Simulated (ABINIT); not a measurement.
Mo2C:

```
Mo C
1.0
     3.05605    0.00000    0.00000
    -1.52802    2.64662    0.00000
     0.00000    0.00000    4.63896
Mo C
2 1
Direct
  0.66667 0.33333 0.75023
  0.33333 0.66667 0.24977
  0.00000 0.00000 0.50000
```

The cell comes from a database or a generator and needn't be the stable form of this composition.

| Quantity | Value |
| --- | --- |
| Program | ABINIT 10.8.3 (patched build) |
| Task | relaxation of cell and atoms |
| Functional | LDA |
| Potentials or basis | JTH PAW LDA v2.0 |
| Cutoff | 517 eV |
| k mesh | 10 × 10 × 6 |
| Occupations | fermi-dirac, width 0.05 eV |
| Spin | no spin polarisation |

At the start: pressure -10.5 GPa; volume 12.51 Å³/atom.

Q: How do energy, volume and symmetry change on relaxing?

A: Over 7 steps the energy falls by 14.7 meV/atom and the volume is 12.07 Å³/atom (-3.5 %); space group P-3m1 (No. 164, to 0.05 Å).

The path:
```
step  energy change (eV)  largest force (eV/Å)  pressure (GPa)  volume (Å³)
   1              0.0000                0.2415          -10.45        37.52
   2             -0.0417                0.1774           -0.33        36.33
   3             -0.0427                0.1430           -0.03        36.28
   4             -0.0442                0.0129            0.12        36.19
   5             -0.0442                0.0057            0.02        36.21
   6             -0.0442                0.0035           -0.01        36.21
   7             -0.0442                0.0004           -0.01        36.21
```

Final structure:
```
Mo C
1.0
     3.01022    0.00000    0.00000
    -1.50511    2.60693    0.00000
     0.00000    0.00000    4.61476
Mo C
2 1
Direct
  0.66667 0.33333 0.75132
  0.33333 0.66667 0.24868
  0.00000 0.00000 0.50000
```

The LDA cell relaxation behind this (3 atoms in its input) took 5 min (wall time) on one thread of AMD EPYC 7R43 (Zen 3). Launch command: `abinit run.abi > log 2>&1`. The host was shared with other jobs, which can slow a run.
